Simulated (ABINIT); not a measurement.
# NiO2 (C2/m) in ABINIT: reference runs

Reference runs on NiO2: the cell as given.

All numbers are computed with ABINIT 10.8.3 (patched build); they aren't measurements. Logs are shortened: lines on timing, memory, paths and dates and some standing lists are left out, and cuts for length are marked. The log counts tension as positive stress, the text compression.

## 1. The structure

Symmetry: C2/m, No. 12, monoclinic system. Conventional cell: a = 4.875 Å, b = 2.814 Å, c = 4.802 Å, α = 90.00°, β = 109.55°, γ = 90.00°. Around Ni (site symmetry 2/m) lie 6 O at 1.92 to 1.95 Å. Around O (site symmetry m) lie 3 Ni at 1.92 to 1.95 Å.

## 2. Single point, PBEsol, collinear spin, ferromagnetic start

File run.abi:

```
pp_dirpath "./"
pseudos "Ni.GGA_PBE-JTH.xml, O.GGA_PBE-JTH.xml"

acell 2.8146351438 2.8146351438 4.8022783058 Angstrom
rprim
     0.8660802823    -0.4999049355     0.0000000000
     0.8660802823     0.4999049355     0.0000000000
    -0.3346999440     0.0000000000     0.9423247569
ntypat 2
znucl 28 8
natom 3
typat 1 2 2
xred
     0.0000000000     0.0000000000     0.0000000000
     0.2620000000     0.2620000000     0.7690000000
     0.7380000000     0.7380000000     0.2310000000
chkprim 0
chksymtnons 0
tolsym 1.0e-6

ecut 41.0
pawecutdg 63.0
pawxcdev 0

kptopt 1
ngkpt 11 11 6
nshiftk 1
shiftk 0.0 0.0 0.0

ixc -116133

nband 20
occopt 3
tsmear 0.05 eV

nsppol 2
spinat
     0.0000000000     0.0000000000     1.0000000000
     0.0000000000     0.0000000000     0.0000000000
     0.0000000000     0.0000000000     0.0000000000

nstep 100
tolvrs 1.0e-9

iomode 3
prtwf 0
prteig 0
prtebands 0
prtden 1
prtvha 1
prtvclmb 1
prtpot 1
```

Potentials or basis: JTH PAW PBE v2.0.

Started as:

```sh
$ mpirun --bind-to none -np 4 abinit run.abi > log 2>&1
```

run.abo:

```text
.Version 10.8.3 of ABINIT
 Symmetries : space group C2/m (# 12); Bravais mC (1-face-center monocl.)
================================================================================
 Values of the parameters that define the memory need of the present run
     intxc =       0    ionmov =       0      iscf =      17    lmnmax =      18
     lnmax =       6     mgfft =      54  mpssoang =       3    mqgrid =    3056
     natom =       3  nloc_mem =       2    nspden =       2   nspinor =       1
    nsppol =       2      nsym =       4    n1xccc =       1    ntypat =       2
    occopt =       3   xclevel =       2
       mpw =        2660          nfft =       55296          nkpt =         204
Pmy_natom=         1
 PAW method is used; the additional fine FFT grid is defined by:
   mgfftf=        72    nfftf =    115200
================================================================================
================================================================================

--------------------------------------------------------------------------------
------------- Echo of variables that govern the present computation ------------
--------------------------------------------------------------------------------
 -outvars: echo values of preprocessed input variables --------
            acell      5.3188895661E+00  5.3188895661E+00  9.0749907784E+00 Bohr
              amu      5.86900000E+01  1.59994000E+01
          chkprim           0
      chksymtnons           0
             ecut      4.10000000E+01 Hartree
                       outvar_i_n : Printing only first  50 k-points.
              ixc     -116133
                       outvar_i_n : Printing only first  50 k-points.
         kptrlatt       11    0    0      0   11    0      0    0    6
          kptrlen      5.44499447E+01
            natom           3
            nband          20
            ngfft          32      32      54
          ngfftdg          40      40      72
             nkpt         204
           nspden           2
           nsppol           2
            nstep         100
             nsym           4
           ntypat           2
                       prtocc : prtvol=0, do not print more k-points.
                       1.000000  1.000000  1.000000  1.000000  1.000000  1.000000
                       1.000000  1.000000  1.000000  1.000000  1.000000  1.000000
                       1.000000  1.000000  1.000000  0.000000  0.000000  0.000000
                       0.000000  0.000000
                       1.000000  1.000000  1.000000  1.000000  1.000000  1.000000
                       1.000000  1.000000  1.000000  1.000000  1.000000  1.000000
                       1.000000  1.000000  1.000000  0.000000  0.000000  0.000000
                       0.000000  0.000000
                       1.000000  1.000000  1.000000  1.000000  1.000000  1.000000
                       1.000000  1.000000  1.000000  1.000000  1.000000  1.000000
                       1.000000  1.000000  1.000000  0.000000  0.000000  0.000000
                       0.000000  0.000000
[... 387 lines left out ...]
 Eigenvalues (hartree) for nkpt= 204  k points, SPIN UP:
 kpt#   1, nband= 20, wtk=  0.00138, kpt=  0.0000  0.0000  0.0000 (reduced coord)
  -3.67380   -2.22346   -2.22225   -2.21884   -0.56007   -0.48586   -0.07357   -0.03754
  -0.03451    0.06701    0.06840    0.10616    0.10867    0.11525    0.12093    0.20427
   0.20844    0.40057    0.53118    0.70068
      occupation numbers for kpt#   1
   1.00000    1.00000    1.00000    1.00000    1.00000    1.00000    1.00000    1.00000
   1.00000    1.00000    1.00000    1.00000    1.00000    1.00000    1.00000    0.00000
   0.00000    0.00000    0.00000    0.00000
 prteigrs : prtvol=0 or 1, do not print more k-points.

 Eigenvalues (hartree) for nkpt= 204  k points, SPIN DOWN:
 kpt#   1, nband= 20, wtk=  0.00138, kpt=  0.0000  0.0000  0.0000 (reduced coord)
  -3.67380   -2.22346   -2.22225   -2.21884   -0.56007   -0.48586   -0.07357   -0.03754
  -0.03451    0.06701    0.06840    0.10616    0.10867    0.11525    0.12093    0.20427
   0.20844    0.40057    0.53118    0.70068
      occupation numbers for kpt#   1
   1.00000    1.00000    1.00000    1.00000    1.00000    1.00000    1.00000    1.00000
   1.00000    1.00000    1.00000    1.00000    1.00000    1.00000    1.00000    0.00000
   0.00000    0.00000    0.00000    0.00000
 prteigrs : prtvol=0 or 1, do not print more k-points.

--- !EnergyTerms
iteration_state     : {dtset: 1, }
comment             : Components of total free energy in Hartree
kinetic             :  4.34268038964135E+01
hartree             :  7.41685910374017E+01
xc                  : -1.22633992426425E+01
Ewald energy        : -1.03470289570436E+02
psp_core            :  4.46455375285063E+00
local_psp           : -2.05831061388315E+02
PAW spherical_terms : -3.37307227957667E+00
internal            : -2.02877873794304E+02
'-kT*entropy'       : -9.89785473820623E-07
total_energy        : -2.02877874784089E+02
total_energy_eV     : -5.52058821151362E+03
...

--- !EnergyTermsDC
iteration_state     : {dtset: 1, }
comment             : '"Double-counting" decomposition of free energy'
band_energy         : -2.20655682184922E+01
Ewald energy        : -1.03470289570436E+02
psp_core            :  4.46455375285063E+00
xc_dc               : -7.04040425320765E+01
PAW spherical_terms : -1.14025286388478E+01
internal            : -2.02877875207002E+02
'-kT*entropy'       : -9.89785473820623E-07
total_energy_dc     : -2.02877876196787E+02
total_energy_dc_eV  : -5.52058824995509E+03
...

--- !EnergyTermsWithPAWCore
iteration_state     : {dtset: 1, }
comment             : 'Components of total free energy, including PAW core contributions'
Total energy        : -1.66947290178882E+03
Total energy DC     : -1.66947290320152E+03
Total energy (eV)   : -4.54286719577743E+04
Total energy DC (eV): -4.54286719962158E+04
...

 Cartesian components of stress tensor (hartree/bohr^3)
  sigma(1 1)=  5.25958291E-04  sigma(3 2)=  0.00000000E+00
  sigma(2 2)=  4.85472599E-04  sigma(3 1)= -7.39751981E-05
  sigma(3 3)=  7.00059937E-04  sigma(2 1)=  0.00000000E+00

-Cartesian components of stress tensor (GPa)         [Pressure= -1.6785E+01 GPa]
- sigma(1 1)=  1.54742272E+01  sigma(3 2)=  0.00000000E+00
- sigma(2 2)=  1.42830970E+01  sigma(3 1)= -2.17642547E+00
- sigma(3 3)=  2.05964744E+01  sigma(2 1)=  0.00000000E+00

== END DATASET(S) ==============================================================
================================================================================

 -outvars: echo values of variables after computation  --------
            acell      5.3188895661E+00  5.3188895661E+00  9.0749907784E+00 Bohr
           etotal     -2.0287787620E+02
            fcart     -0.0000000000E+00 -0.0000000000E+00 -0.0000000000E+00
                      -3.9836131553E-03  6.7455179441E-20  4.0109522683E-02
                       3.9836131553E-03 -6.7455179441E-20 -4.0109522683E-02
            rprim      8.6608028230E-01 -4.9990493550E-01  0.0000000000E+00
                       8.6608028230E-01  4.9990493550E-01  0.0000000000E+00
                      -3.3469994400E-01  0.0000000000E+00  9.4232475690E-01
           strten      5.2595829081E-04  4.8547259869E-04  7.0005993669E-04
                       0.0000000000E+00 -7.3975198129E-05  0.0000000000E+00
           xangst      0.0000000000E+00  0.0000000000E+00  0.0000000000E+00
                       4.1323966617E-02  2.6450133264E-17  3.4799601118E+00
                       3.2267537532E+00 -2.7131126543E-17  1.0453456253E+00
             xred      0.0000000000E+00  0.0000000000E+00  0.0000000000E+00
                       2.6200000000E-01  2.6200000000E-01  7.6900000000E-01
                       7.3800000000E-01  7.3800000000E-01  2.3100000000E-01
 Calculation completed.
```

It took 4.6 min on 4 MPI ranks of Arm Neoverse V1, shared host; peak memory 1.2 GiB.

What came out:

| Property | Result |
| --- | --- |
| Free energy | -5520.5882 eV |
| Pressure | -16.8 GPa |
| Largest force | 2.073 eV/Å |
| Band gap on the k mesh | 0.67 eV, indirect (least direct gap 0.81 eV) |
| Net moment | 0.00 μB per cell |
| Valence electrons inside the program's atomic spheres | Ni 15.70; O 4.41 |

Forces on the atoms (eV/Å):
```
Ni   0.000  0.000  0.000
O   -0.205  0.000  2.063
O    0.205  0.000 -2.063
```

Stress tensor (GPa, compression positive):
```
-15.47   0.00   2.18
  0.00 -14.28   0.00
  2.18   0.00 -20.60
```

Levels at points of the mesh, in eV from the valence-band top:
Spin up:
```
           k point  band 12  band 13  band 14  band 15  band 16  band 17  band 18  band 19
(0.00, 0.00, 0.00)    -0.85    -0.78    -0.60    -0.45     1.82     1.93     7.16    10.72
(0.00, 0.00, 0.50)    -1.87    -0.96    -0.87    -0.30     1.87     2.01     8.89    10.03
```
Spin down:
| k point | band 11 | band 12 | band 13 | band 14 | band 15 | band 16 | band 17 | band 18 | band 19 | band 20 |
| --- | --- | --- | --- | --- | --- | --- | --- | --- | --- | --- |
| (0.00, 0.00, 0.00) | -1.88 | -0.85 | -0.78 | -0.60 | -0.45 | 1.82 | 1.93 | 7.16 | 10.72 | 15.33 |
| (0.00, 0.00, 0.50) | -1.91 | -1.87 | -0.96 | -0.87 | -0.30 | 1.87 | 2.01 | 8.89 | 10.03 | 15.44 |

Caveat: small starting moments can end in a higher magnetic state in this program; so large a pressure means that the cell lies far from this level's equilibrium, or that cutoff or potentials fall short; the potentials were made for another functional, which shifts forces and pressure; an odd mesh through Γ misses points on the zone boundary, where band edges often lie.
